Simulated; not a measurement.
Crystal: TiPt.

```xyz
2
Lattice="3.1920 0.0000 0.0000 0.0000 3.1920 0.0000 0.0000 0.0000 3.1920" Properties=species:S:1:pos:R:3 pbc="T T T"
Pt    0.0000    0.0000    0.0000
Ti    1.5960    1.5960    1.5960
```

* Program: an electronic-structure code
* Task: relaxation of cell and atoms
* Functional: HSEsol
* Potentials or basis: built-in PAW
* Cutoff: 420 eV (not typed: the program's choice for these potentials)
* k mesh: 4 × 4 × 4
* Occupations: fermi-dirac, width 0.05 eV
* Spin: no spin polarisation

At the start: volume 16.26 Å³/atom.

**Question.** How do energy, volume and symmetry change on relaxing?

**Answer.** It ends after 4 steps and the volume is 15.43 Å³/atom (-5.1 %); space group Pm-3m (No. 221, to 0.05 Å).

The path:
| step | energy change (eV) | largest force (eV/Å) | volume (Å³) |
| --- | --- | --- | --- |
| 1 | 0.0000 | 0.0000 | 32.52 |
| 2 | -0.0565 | 0.0000 | 31.08 |
| 3 | -0.0577 | 0.0000 | 30.86 |
| 4 | -0.0570 | 0.0000 | 30.86 |

Final structure:
```cif
data_structure
_symmetry_space_group_name_H-M 'P 1'
_symmetry_Int_Tables_number 1
_cell_length_a 3.1366
_cell_length_b 3.1366
_cell_length_c 3.1366
_cell_angle_alpha 90.000
_cell_angle_beta 90.000
_cell_angle_gamma 90.000
_cell_volume 30.86
loop_
_atom_site_label
_atom_site_type_symbol
_atom_site_fract_x
_atom_site_fract_y
_atom_site_fract_z
_atom_site_occupancy
Pt1 Pt 0.00000 0.00000 0.00000 1
Ti1 Ti 0.50000 0.50000 0.50000 1
```

Caveat: the k mesh is coarse (spacing up to 0.49 Å⁻¹), so the values aren't converged, least of all with exact exchange; the plane-wave basis is chosen anew once the cell has moved, so the energies of steps on either side of that aren't comparable; the PAW data sets come from PBE, with cores solved anew for the run's functional, which leaves a small shift of forces and pressure.

Cost: a run of the HSEsol cell relaxation behind this (2 atoms in its input) needed 74 s on 2 threads of Intel Xeon Platinum 8259CL (Skylake/Cascade Lake), with a peak memory of 0.76 GiB. Command: `dft run input.yaml --threads 2 --pin off --max-ram 5632MiB --backend cpu --events-out ev --progress --plain --runs-dir out`. The host was shared, so the time is rough. The program was a development build.
